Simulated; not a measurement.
SiO2 (P3_221), a vibration from a frozen displacement

The calculation used an electronic-structure code, DFT PBE+D3(BJ), scalar-relativistic, plane waves, PAW. Cutoff 420 eV, Γ-centred 6×6×4 k-points, Gaussian smearing of 0.05 eV. No spin polarisation. Energies are free energies at this smearing, counted from the undisturbed cell; pressure is positive in compression.

Reference structure (relaxed at this level):

```
Si O
1.0
     4.91528    0.00000    0.00000
    -2.45764    4.25676    0.00000
     0.00000    0.00000    5.42209
Si O
3 6
Direct
  0.46612 0.00000 0.66667
  0.00000 0.46612 0.33333
  0.53388 0.53388 0.00000
  0.27398 0.41015 0.22023
  0.58985 0.86384 0.88690
  0.13616 0.72602 0.55356
  0.41015 0.27398 0.77977
  0.86384 0.58985 0.11310
  0.72602 0.13616 0.44644
```

Atom 4 (O) is moved by x along the Cartesian unit vector (-0.914, 0.147, 0.378); the cell and all other atoms stay fixed. The cell's volume is 113.45 Å³; the moved atoms weigh 15.999 u together and the others 164.250 u.

```
  x (Å)  ΔE (meV/cell) total force on the moved atoms along the move (eV/Å) pressure (GPa)
-0.2000         915.16                                                9.0208          2.1391
-0.1333         412.66                                                6.0636          0.7012
-0.0667         106.14                                                3.1290         -0.0312
 0.0000           0.00                                                0.0011         -0.0155
 0.0333          28.17                                               -1.7158          0.2951
 0.0667         116.40                                               -3.5983          0.8257
 0.1000         270.31                                               -5.6849          1.5887
 0.1333         497.98                                               -8.0386          2.6029
 0.1667         810.44                                              -10.7333          3.8949
 0.2000        1218.14                                              -13.8277          5.4802
```

Problem. What frequency belongs to this motion?

Solution. The force constant is k = −dF/dx = 50.007 eV/Å², from the parabola through x = -0.0667, 0 and 0.0333. In every cell the moved atoms swing against the rest, so the mass is μ = m₁m₂/(m₁ + m₂) = 14.579 u, and ν̃ = 521.5 cm⁻¹ × √(|k|/μ) = 966 cm⁻¹. Steps this long are already anharmonic: the energies of the same points give k = 48.745 eV/Å², so the harmonic k is uncertain by that gap or more. The pattern needn't be a normal mode: ν̃² is then a weighted mean of the squared nonzero frequencies at the zone centre of this cell, taken without macroscopic field, so it lies between the lowest and the highest of them.

Problem. How far does the harmonic law reach?

Solution. At x = -0.200 Å, kx²/2 = 1000.14 meV against the computed 915.16 meV (-8.5 %): the well softens in this direction at large amplitude.

Cost: 10 of the runs behind this (PBE+D3(BJ) single point; inputs of 9 atoms) needed 2.5 to 11 s of wall time each (median 7 s), on 2 threads of Intel Xeon 6975P-C (Granite Rapids) or Intel Xeon Platinum 8488C (Sapphire Rapids). Launch command: `dft run input.yaml --threads 2 --pin off --max-ram 5120MiB --backend cpu --events-out ev --progress --plain --runs-dir out`. The hosts were shared, so the times are rough. The program was a development build.
